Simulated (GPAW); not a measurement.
**GaN in GPAW: the effect of target pressure**

Crystal: GaN.

```xyz
4
Lattice="3.1800 0.0000 0.0000 -1.5900 2.7540 0.0000 0.0000 0.0000 5.1660" Properties=species:S:1:pos:R:3 pbc="T T T"
Ga    1.5900    0.9180    2.5830
Ga    0.0000    1.8360    0.0000
N     1.5900    0.9180    4.5203
N     0.0000    1.8360    1.9373
```

Alike in all runs:

* Program: GPAW 26.7.0
* Task: relaxation of cell and atoms
* Functional: PBEsol
* Potentials or basis: PAW data sets generated in the run's folder for this functional
* Cutoff: 800 eV
* Basis: pw
* k mesh: 7 × 7 × 4
* Occupations: fermi-dirac, width 0.05 eV
* Spin: no spin polarisation

Each run relaxes the cell or the atoms first.

| target pressure | target pressure | relaxed volume (Å³/atom) | gap on the mesh (eV) |
| --- | --- | --- | --- |
| 0 GPa | - | 11.80 | 1.75 |
| 2 GPa | 2 GPa | 11.68 | 1.82 |
| 5 GPa | 5 GPa | 11.52 | 1.92 |
| 10 GPa | 10 GPa | 11.28 | 2.07 |
| 20 GPa | 20 GPa | ? | ? |
| 30 GPa | 30 GPa | 10.52 | 2.55 |

**Question.** What does the run with target pressure 20 GPa give?

**Answer.** Relaxed volume 10.86 Å³/atom; gap on the mesh 2.33 eV.

Worked out: In Murnaghan's law V^(-B') rises as a straight line in P. The other rows fit best with B' = 4.5, V0 = 11.80 Å³/atom and B0 = 200 GPa, which gives 10.86 Å³/atom at 20 GPa, against the run's 10.86. A parabola through the other rows of the gap on the mesh, of slope 0.0239 eV per GPa there, gives 2.34 eV, against the run's 2.33.

Caveats: the data sets keep Ga 3d, Li 1s and Be 1s frozen, and some such compounds lay over 1.5 % in volume off other programs; the real-space grid changes only in steps as the cell moves.

Timing: 6 timed runs behind this (PBEsol cell relaxation; inputs of 4 atoms) took 87 s to 1.9 min of wall time each (median 1.7 min), on one thread of Arm Neoverse V2. The hosts were shared, so the times are rough.
